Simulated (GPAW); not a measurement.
HgTe (Coloradoite) in GPAW: the effect of dispersion

HgTe (Coloradoite):

```xyz
2
Lattice="0.0000 3.2145 3.2145 3.2145 0.0000 3.2145 3.2145 3.2145 0.0000" Properties=species:S:1:pos:R:3 pbc="T T T"
Hg    0.0000    0.0000    0.0000
Te    4.8217    4.8217    4.8217
```

Alike in all runs:

| Property | Result |
| --- | --- |
| Program | GPAW 26.7.0 |
| Task | relaxation of cell and atoms |
| Functional | PBEsol |
| Potentials or basis | PAW data sets generated in the run's folder for this functional |
| Cutoff | 600 eV |
| Basis | pw |
| k mesh | 7 × 7 × 7 |
| Occupations | fermi-dirac, width 0.05 eV |
| Spin | no spin polarisation |

Each run relaxes the cell or the atoms first.

| dispersion | relaxed volume (Å³/atom) |
| --- | --- |
| none | ? |
| D3 | 33.33 |
| D3(BJ) | 33.22 |
| D3(BJ)-ATM | 33.36 |
| D4 | 33.68 |

Task: What does the run with dispersion none give?

Result: Relaxed volume 34.42 Å³/atom.

Caveats: the real-space grid changes only in steps as the cell moves; pairwise dispersion overbinds metals, which lowers pressure and volume (some runs); the relaxation stopped at its first step, so nothing moved (some runs).

Runs at the PBE level aren't shown here.

Run times: 5 timed runs behind this (inputs of 2 atoms) took 21 to 83 s of wall time each (median 43 s), on one thread of Arm Neoverse V2. Among them: PBEsol+D3(BJ) cell relaxation, 21 s; PBEsol+D3 cell relaxation, 41 s; PBEsol cell relaxation, 48 s; PBEsol+D4 cell relaxation, 83 s. The times give a sense of scale, and aren't a controlled comparison. The hosts were shared with other jobs.
